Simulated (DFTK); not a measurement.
# SiRu in DFTK: the effect of functional

SiRu:

```xyz
2
Lattice="2.9161 0.0000 0.0000 0.0000 2.9161 0.0000 0.0000 0.0000 2.9161" Properties=species:S:1:pos:R:3 pbc="T T T"
Ru    0.0000    0.0000    0.0000
Si    1.4581    1.4581    1.4581
```

The cell comes from a database or a generator and needn't be the stable form of this composition.

Alike in all runs:

- Program: DFTK 0.8.2
- Task: band structure
- Potentials or basis: SG15 1.2 (PBE)
- Cutoff: 1225 eV
- k mesh: 9 × 9 × 9
- Occupations: fermi-dirac, width 0.05 eV
- Spin: no spin polarisation

| functional | pressure (GPa) |
| --- | --- |
| LDA | ? |
| PBEsol | 0.0 |
| r2SCAN | 0.1 |
| SCAN | -4.6 |
| TPSS | 3.3 |
| TASK | 1.8 |

**Question.** What does the run with functional LDA give?

**Answer.** Pressure -3.0 GPa.

Caveats: the potentials were made for another functional, which shifts forces and pressure; the program warned that the kinetic-energy density falls under its von Weizsäcker bound, which can give unphysical results (some runs).

Runs at the PBE level aren't shown here.

Cost: 6 timed runs behind this (inputs of 2 atoms) took 71 s to 7 min of wall time each (median 2.6 min), on one thread of Intel Xeon 6975P-C (Granite Rapids). Of these: LDA band structure, 71 s; TPSS band structure, 7 min. Launch command: `julia --threads=1 run.jl`. Each time covers all that its run computed. The hosts were shared with other jobs.
